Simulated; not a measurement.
This input for ReB2 was spoiled on purpose:

```yaml
crystal:
  lattice:
    - [2.909365391698, 2.886738811149e-11, 0.0]
    - [-1.454682695874, 2.519584338087, 0.0]
    - [0.0, 0.0, 7.4988580268]
  atoms:
    - { symbol: Re, position: [0.3333333333333, 0.6666666666667, 0.25] }
    - { symbol: Re, position: [0.6666666666667, 0.3333333333333, 0.75] }
    - { symbol: B, position: [0.3333333333333, 0.6666666666667, 0.5475892739] }
    - { symbol: B, position: [0.6666666666667, 0.3333333333333, 0.0475892739] }
    - { symbol: B, position: [0.3333333333333, 0.6666666666667, 0.9524107261] }
    - { symbol: B, position: [0.6666666666667, 0.3333333333333, 0.4524107261] }
basis:
  ecutwfc: 420
  ecutrho_ratio: 4
kpoints:
  mp_grid: { grid: [12, 12, 4] }
hamiltonian:
  xc: pbe
scf:
  occupations: { method: gaussian, width: 0.05 }
  max_iter: 50
output:
  forces: true
  stress: true
accuracy: [1, 2]
```

Launched as:
```sh
dft run input.yaml --threads 4 --pin off --max-ram 7168MiB --backend cpu --events-out ev --progress --plain --runs-dir out
```

**Question.** What is wrong with it?

**Answer.** A value of the wrong type. Against the sound input: accuracy: [1, 2] (the cap on iterations is only a precaution).

What the program printed:

```
Error: YAML parse error: error: line 26 column 11: expected string scalar
  --> <input>:26:11
   |
```

The input was refused before any iteration. Run time: 0.02 s on 4 threads of Arm Neoverse V2, on a shared host, peak memory 0.022 GiB. The run before the change (PBE, 420 eV, 12×12×4 mesh) gave:

```tsv
run	P (GPa)	gap on the mesh (eV)	cell moment (μB)	largest force component (eV/Å)
sound	0.0	metal	–	0.000
```

The chain of runs began from a cell as deposited in COD, expanded in volume.
